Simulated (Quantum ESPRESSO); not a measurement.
# Al2O3 (Corundum) (P1) in Quantum ESPRESSO: convergence with wavefunction cutoff

Aim: find how far wavefunction cutoff must go before the results for Al2O3 (Corundum) settle, at PBE. This setting moves, with any that are tied to it; all else stays.

All numbers are computed with Quantum ESPRESSO 7.5; they aren't measurements. Logs are shortened: lines on timing, memory, paths and dates and some standing lists are left out, and cuts for length are marked.

## 1. The cell of the first run

The typed cell holds 10 atoms: a = 5.130 Å, b = 5.130 Å, c = 5.130 Å, α = 55.29°, β = 55.29°, γ = 55.29°.

The cell isn't the ideal one: atoms moved at random, drawn with an rms of 0.02 Å.

## 2. With wavefunction cutoff 22 Ry

The input, pw.in:

```
&CONTROL
  calculation = 'scf'
  prefix = 'pwscf'
  outdir = './tmp'
  pseudo_dir = './pseudo'
  tprnfor = .true.
  tstress = .true.
  disk_io = 'nowf'
/
&SYSTEM
  ibrav = 0
  nat = 10
  ntyp = 2
  ecutwfc = 22
  ecutrho = 440
  nbnd = 33
  occupations = 'smearing'
  smearing = 'mp'
  degauss = 0.00367493
/
&ELECTRONS
  conv_thr = 2d-09
  electron_maxstep = 120
  mixing_beta = 0.5
/
ATOMIC_SPECIES
Al    26.9815 Al.pbe-n-kjpaw_psl.1.0.0.UPF
O     15.9990 O.pbe-n-kjpaw_psl.0.1.UPF
CELL_PARAMETERS angstrom
   2.3802500000    1.3742379782    4.3318666667
  -2.3802500000    1.3742379782    4.3318666667
   0.0000000000   -2.7484759565    4.3318666667
ATOMIC_POSITIONS crystal
Al     0.8504420000    0.8534970000    0.8543870000
Al     0.6517230000    0.6503900000    0.6448090000
Al     0.1502700000    0.1493400000    0.1426240000
Al     0.3554150000    0.3524580000    0.3511760000
O      0.0574360000    0.7478650000    0.4446230000
O      0.7483900000    0.4446290000    0.0599950000
O      0.4422920000    0.0555640000    0.7540170000
O      0.9418860000    0.2500310000    0.5586130000
O      0.2508860000    0.5573480000    0.9420050000
O      0.5558100000    0.9401560000    0.2506560000
K_POINTS automatic
4 4 4 0 0 0
```

Potentials or basis: SSSP 1.3 efficiency PBE.

Command:

```
$ OMP_NUM_THREADS=1 pw.x -in pw.in > pw.out
```

It took 40 s on 1 thread of Intel Xeon Platinum 8488C (Sapphire Rapids), shared host; peak memory 0.37 GiB.

Results:

- Free energy: -5534.9896 eV
- Pressure: -187.2 GPa
- Largest force: 0.653 eV/Å
- Band gap on the k mesh: 5.31 eV, direct

## 3. With wavefunction cutoff 28 Ry

Changes to pw.in since step 2:

```diff
@@ -13,3 +13,3 @@
   ntyp = 2
-  ecutwfc = 22
+  ecutwfc = 28
   ecutrho = 440
```

Potentials or basis: SSSP 1.3 efficiency PBE.

Command:

```
$ OMP_NUM_THREADS=1 pw.x -in pw.in > pw.out
```

Wall time 50 s (1 thread of Intel Xeon Platinum 8488C (Sapphire Rapids), shared host); peak memory 0.38 GiB.

Results:

| Property | Result |
| --- | --- |
| Free energy | -5560.7358 eV |
| Pressure | -65.3 GPa |
| Largest force | 0.639 eV/Å |
| Band gap on the k mesh | 5.96 eV, direct |

## 4. With wavefunction cutoff 33 Ry

Changes to pw.in since step 3:

```diff
@@ -13,3 +13,3 @@
   ntyp = 2
-  ecutwfc = 28
+  ecutwfc = 33
   ecutrho = 440
```

Command:

```
$ OMP_NUM_THREADS=1 pw.x -in pw.in > pw.out
```

Wall time 51 s (1 thread of Intel Xeon Platinum 8488C (Sapphire Rapids), shared host); peak memory 0.39 GiB.

Results:

```
Free energy            : -5567.0271 eV
Pressure               : -18.3 GPa
Largest force          : 0.644 eV/Å
Band gap on the k mesh : 6.16 eV, direct
```

## 5. With wavefunction cutoff 38 Ry

Changes to pw.in since step 4:

```diff
@@ -13,3 +13,3 @@
   ntyp = 2
-  ecutwfc = 33
+  ecutwfc = 38
   ecutrho = 440
```

Command:

```
$ OMP_NUM_THREADS=1 pw.x -in pw.in > pw.out
```

It took 68 s on 1 thread of Intel Xeon Platinum 8488C (Sapphire Rapids), shared host; peak memory 0.4 GiB.

What came out:

```yaml
Free_energy: -5568.7967 eV
Pressure: 0.4 GPa
Largest_force: 0.642 eV/Å
Band_gap_on_the_k_mesh: 6.17 eV, direct
```

## 6. With wavefunction cutoff 44 Ry

Changes to pw.in since step 5:

```diff
@@ -13,3 +13,3 @@
   ntyp = 2
-  ecutwfc = 38
+  ecutwfc = 44
   ecutrho = 440
```

Potentials or basis: SSSP 1.3 efficiency PBE.

Command:

```
$ OMP_NUM_THREADS=1 pw.x -in pw.in > pw.out
```

Wall time 91 s (1 thread of Intel Xeon Platinum 8488C (Sapphire Rapids), shared host); peak memory 0.41 GiB.

It converged, with:

* Free energy: -5569.2118 eV
* Pressure: 7.2 GPa
* Largest force: 0.641 eV/Å
* Band gap on the k mesh: 6.18 eV, direct

## 7. With wavefunction cutoff 50 Ry

Changes to pw.in since step 6:

```diff
@@ -13,3 +13,3 @@
   ntyp = 2
-  ecutwfc = 44
+  ecutwfc = 50
   ecutrho = 440
```

Command:

```
$ OMP_NUM_THREADS=1 pw.x -in pw.in > pw.out
```

It took 97 s on 1 thread of Intel Xeon Platinum 8488C (Sapphire Rapids), shared host; peak memory 0.42 GiB.

It converged, with:

```yaml
Free_energy: -5569.2416 eV
Pressure: 8.1 GPa
Largest_force: 0.640 eV/Å
Band_gap_on_the_k_mesh: 6.18 eV, direct
```

## 8. With wavefunction cutoff 55 Ry

Changes to pw.in since step 7:

```diff
@@ -13,3 +13,3 @@
   ntyp = 2
-  ecutwfc = 50
+  ecutwfc = 55
   ecutrho = 440
```

Command:

```
$ OMP_NUM_THREADS=1 pw.x -in pw.in > pw.out
```

It took 1.7 min on 1 thread of Intel Xeon Platinum 8488C (Sapphire Rapids), shared host; peak memory 0.43 GiB.

It converged, with:

```
Free energy            : -5569.2523 eV
Pressure               : 7.8 GPa
Largest force          : 0.640 eV/Å
Band gap on the k mesh : 6.18 eV, direct
```

## 9. With wavefunction cutoff 66 Ry

Changes to pw.in since step 8:

```diff
@@ -13,4 +13,4 @@
   ntyp = 2
-  ecutwfc = 55
-  ecutrho = 440
+  ecutwfc = 66
+  ecutrho = 528
   nbnd = 33
```

Potentials or basis: SSSP 1.3 efficiency PBE.

Command:

```
$ OMP_NUM_THREADS=1 pw.x -in pw.in > pw.out
```

Run time: 2.6 min. Hardware: 1 thread of Intel Xeon Platinum 8488C (Sapphire Rapids), shared host; peak memory 0.55 GiB.

It converged, with:

```
Free energy            : -5569.3154 eV
Pressure               : 7.6 GPa
Largest force          : 0.640 eV/Å
Band gap on the k mesh : 6.18 eV, direct
```

## 10. With wavefunction cutoff 82 Ry

Changes to pw.in since step 9:

```diff
@@ -13,4 +13,4 @@
   ntyp = 2
-  ecutwfc = 66
-  ecutrho = 528
+  ecutwfc = 82
+  ecutrho = 656
   nbnd = 33
```

Potentials or basis: SSSP 1.3 efficiency PBE.

Command:

```
$ OMP_NUM_THREADS=1 pw.x -in pw.in > pw.out
```

pw.out:

```text
This program is part of the open-source Quantum ESPRESSO suite
     for quantum simulation of materials; please cite
         "P. Giannozzi et al., J. Phys.:Condens. Matter 21 395502 (2009);
         "P. Giannozzi et al., J. Phys.:Condens. Matter 29 465901 (2017);
         "P. Giannozzi et al., J. Chem. Phys. 152 154105 (2020);
     in publications or presentations arising from this work. More details at

     file Al.pbe-n-kjpaw_psl.1.0.0.UPF: wavefunction(s)  3S 3P renormalized
     file O.pbe-n-kjpaw_psl.0.1.UPF: wavefunction(s)  2P renormalized

     G-vector sticks info
     --------------------
     sticks:   dense  smooth     PW     G-vecs:    dense   smooth      PW
     Sum        4039    2009    571               162805    57497    8821

     Using Slab Decomposition

     bravais-lattice index     =            0
     lattice parameter (alat)  =       9.6947  a.u.
     unit-cell volume          =     573.7299 (a.u.)^3
     number of atoms/cell      =           10
     number of atomic types    =            2
     number of electrons       =        48.00
     number of Kohn-Sham states=           33
     kinetic-energy cutoff     =      82.0000  Ry
     charge density cutoff     =     656.0000  Ry
     scf convergence threshold =      2.0E-09
     mixing beta               =       0.5000
     number of iterations used =            8  plain     mixing
     Exchange-correlation= SLA  PW   PBX  PBC
                           (   1   4   3   4   0   0   0)

     celldm(1)=   9.694717  celldm(2)=   0.000000  celldm(3)=   0.000000
     celldm(4)=   0.000000  celldm(5)=   0.000000  celldm(6)=   0.000000

     crystal axes: (cart. coord. in units of alat)
               a(1) = (   0.463966   0.267871   0.844382 )
               a(2) = (  -0.463966   0.267871   0.844382 )
               a(3) = (   0.000000  -0.535742   0.844382 )

     reciprocal axes: (cart. coord. in units 2 pi/alat)
               b(1) = (  1.077665  0.622190  0.394766 )
               b(2) = ( -1.077665  0.622190  0.394766 )
               b(3) = ( -0.000000 -1.244380  0.394766 )

     PseudoPot. # 1 for Al read from file:
     Al.pbe-n-kjpaw_psl.1.0.0.UPF
     Pseudo is Projector augmented-wave + core cor, Zval =  3.0
     Generated using "atomic" code by A. Dal Corso  v.5.1
     Shape of augmentation charge: PSQ
     Using radial grid of 1135 points,  6 beta functions with:
                l(1) =   0
                l(2) =   0
                l(3) =   1
                l(4) =   1
                l(5) =   2
                l(6) =   2
     Q(r) pseudized with 0 coefficients

     PseudoPot. # 2 for O  read from file:
     O.pbe-n-kjpaw_psl.0.1.UPF
     Pseudo is Projector augmented-wave + core cor, Zval =  6.0
     Generated using "atomic" code by A. Dal Corso  v.5.0.99 svn rev. 10869
     Shape of augmentation charge: BESSEL
     Using radial grid of 1095 points,  4 beta functions with:
                l(1) =   0
                l(2) =   0
                l(3) =   1
                l(4) =   1
     Q(r) pseudized with 0 coefficients

     atomic species   valence    mass     pseudopotential
     Al                3.00    26.98150     Al( 1.00)
     O                 6.00    15.99900     O ( 1.00)

     No symmetry found

   Cartesian axes

     site n.     atom                  positions (alat units)
         1        Al     tau(   1) = (  -0.0014174  -0.0012952   2.1602037  )
         2        Al     tau(   2) = (   0.0006185   0.0033470   1.6439454  )
         3        Al     tau(   3) = (   0.0004315   0.0038472   0.3734143  )
         4        Al     tau(   4) = (   0.0013719   0.0014789   0.8942416  )
         5        O      tau(   5) = (  -0.3203357  -0.0224864   1.0554130  )
         6        O      tau(   6) = (   0.1409348   0.2874333   1.0580221  )
         7        O      tau(   7) = (   0.1794287  -0.2705974   1.0570587  )
         8        O      tau(   8) = (   0.3209973   0.0200076   1.4781156  )
         9        O      tau(   9) = (  -0.1421880  -0.2881692   1.4778698  )
        10        O      tau(  10) = (  -0.1783235   0.2664390   1.4748157  )

     number of k points=    36  Methfessel-Paxton smearing, width (Ry)=  0.0037
                       cart. coord. in units 2pi/alat
        k(    1) = (   0.0000000   0.0000000   0.0000000), wk =   0.0312500
        k(    2) = (  -0.0000000  -0.3110950   0.0986915), wk =   0.0625000
        k(    3) = (   0.0000000   0.6221900  -0.1973831), wk =   0.0312500
        k(    4) = (  -0.2694162  -0.1555475   0.1973831), wk =   0.0625000
        k(    5) = (  -0.2694162   0.7777375  -0.0986915), wk =   0.0625000
        k(    6) = (  -0.2694162   0.4666425   0.0000000), wk =   0.0625000
[... 28 lines left out ...]
        k(   35) = (   0.8082486  -0.1555475   0.1973831), wk =   0.0625000
        k(   36) = (  -0.5388324   0.6221900  -0.1973831), wk =   0.0625000

     Dense  grid:   162805 G-vectors     FFT dimensions: (  80,  80,  80)

     Smooth grid:    57497 G-vectors     FFT dimensions: (  60,  60,  60)

     Initial potential from superposition of free atoms

     starting charge      47.9908, renormalised to      48.0000
     Starting wfcs are   40 randomized atomic wfcs

     Self-consistent Calculation

     iteration #  1     ecut=    82.00 Ry     beta= 0.50
     Davidson diagonalization with overlap
     ethr =  1.00E-02,  avg # of iterations =  5.0

     total energy              =    -408.72190612 Ry
     estimated scf accuracy    <       1.95873422 Ry
[... 12 lines left out ...]
     total energy              =    -409.33560288 Ry
     estimated scf accuracy    <       0.02153828 Ry

     iteration #  4     ecut=    82.00 Ry     beta= 0.50
     Davidson diagonalization with overlap
     c_bands:  1 eigenvalues not converged
     ethr =  4.49E-05,  avg # of iterations =  8.7

     total energy              =    -409.33883996 Ry
     estimated scf accuracy    <       0.01256105 Ry

     iteration #  5     ecut=    82.00 Ry     beta= 0.50
     Davidson diagonalization with overlap
     ethr =  2.62E-05,  avg # of iterations =  2.9
[... 39 lines left out ...]
     iteration # 11     ecut=    82.00 Ry     beta= 0.50
     Davidson diagonalization with overlap
     ethr =  3.53E-11,  avg # of iterations =  1.3

     End of self-consistent calculation

          k = 0.0000 0.0000 0.0000 (  7157 PWs)   bands (ev):

   -11.5134  -9.1750  -8.9451  -8.8726  -8.6200  -8.5379   0.8180   1.8294
     2.1458   2.2043   3.3203   3.3842   3.4178   4.3742   4.7405   6.2333
     6.3365   6.4158   6.4362   7.2160   7.2468   7.6773   7.6985   7.7622
    13.9409  16.8966  18.4496  19.1872  19.2859  19.4779  20.0802  20.1379
    20.1575
[... 275 lines left out ...]
   -10.0749  -9.9666  -9.5282  -9.4992  -8.6447  -8.6009   1.9450   1.9933
     2.6836   2.7233   3.6092   3.6448   4.1812   4.2297   5.5003   5.5643
     5.8368   5.8553   6.5427   6.5723   6.8566   6.9150   7.1560   7.1951
    17.5149  17.5348  17.7710  17.8904  18.3763  18.4486  19.6729  19.8669
    21.0550

     the Fermi energy is    13.1629 ev

!    total energy              =    -409.34045968 Ry
     total all-electron energy =     -2846.992940 Ry
     estimated scf accuracy    <          2.0E-09 Ry
     smearing contrib. (-TS)   =       0.00000000 Ry
     internal energy E=F+TS    =    -409.34045968 Ry

     The total energy is F=E-TS. E is the sum of the following terms:
     one-electron contribution =     -34.34602135 Ry
     hartree contribution      =      53.53612533 Ry
     xc contribution           =     -56.61192902 Ry
     ewald contribution        =    -176.27746810 Ry
     one-center paw contrib.   =    -195.64116654 Ry

     convergence has been achieved in  11 iterations

     Forces acting on atoms (cartesian axes, Ry/au):

     atom    1 type  1   force =     0.00809626    0.00855278    0.00010749
     atom    2 type  1   force =     0.00104030   -0.01165484   -0.00783367
     atom    3 type  1   force =    -0.00578814   -0.02058420    0.01268543
     atom    4 type  1   force =    -0.00464916   -0.00705600   -0.01222315
     atom    5 type  2   force =    -0.00889043    0.00269770    0.00275158
     atom    6 type  2   force =     0.00586531    0.00680494   -0.00364389
     atom    7 type  2   force =     0.00511009    0.01742708   -0.01143186
     atom    8 type  2   force =     0.00481562    0.00669423    0.00207399
     atom    9 type  2   force =     0.00341374   -0.00256224    0.00346297
     atom   10 type  2   force =    -0.00901359   -0.00031945    0.01405111

     Total force =     0.046964     Total SCF correction =     0.000030

     Computing stress (Cartesian axis) and pressure

          total   stress  (Ry/bohr**3)                   (kbar)     P=       79.58
   0.00058827   0.00002907  -0.00001695           86.54        4.28       -2.49
   0.00002907   0.00053405  -0.00003237            4.28       78.56       -4.76
  -0.00001695  -0.00003237   0.00050068           -2.49       -4.76       73.65

=------------------------------------------------------------------------------=
   JOB DONE.
=------------------------------------------------------------------------------=
```

Wall time 3.3 min (1 thread of Intel Xeon Platinum 8488C (Sapphire Rapids), shared host); peak memory 0.76 GiB.

Results:

```yaml
Free_energy: -5569.3607 eV
Pressure: 8.0 GPa
Largest_force: 0.639 eV/Å
Band_gap_on_the_k_mesh: 6.18 eV, direct
```

## 11. The series at a glance

```tsv
wavefunction cutoff	energy less the tightest run, at zero smearing (meV/atom)	pressure (GPa)	largest force (eV/Å)	gap on the mesh (eV)	SCF cycles	CPU time (s)	peak memory (GiB)
22 Ry	3437.10	-187.21	0.653	5.313	10	39	0.37
28 Ry	862.49	-65.29	0.639	5.961	10	50	0.38
33 Ry	233.36	-18.33	0.644	6.160	9	50	0.39
38 Ry	56.40	0.44	0.642	6.167	10	67	0.4
44 Ry	14.88	7.16	0.641	6.175	11	91	0.41
50 Ry	11.91	8.06	0.640	6.175	11	97	0.42
55 Ry	10.84	7.82	0.640	6.176	11	100	0.43
66 Ry	4.53	7.58	0.640	6.178	12	160	0.55
82 Ry	0.00	7.96	0.639	6.179	11	200	0.76
```

Against the tightest run, the largest force stays within 0.005 eV/Å from 28 Ry on; the gap on the mesh stays within 0.01 eV from 44 Ry on. Not settled before the last step: the energy (to 1 meV/atom), the pressure (to 0.1 GPa). The tightest run that finished is the yardstick and may itself not be fully converged.

Caveats: this smearing can shift energies of a crystal with a gap.
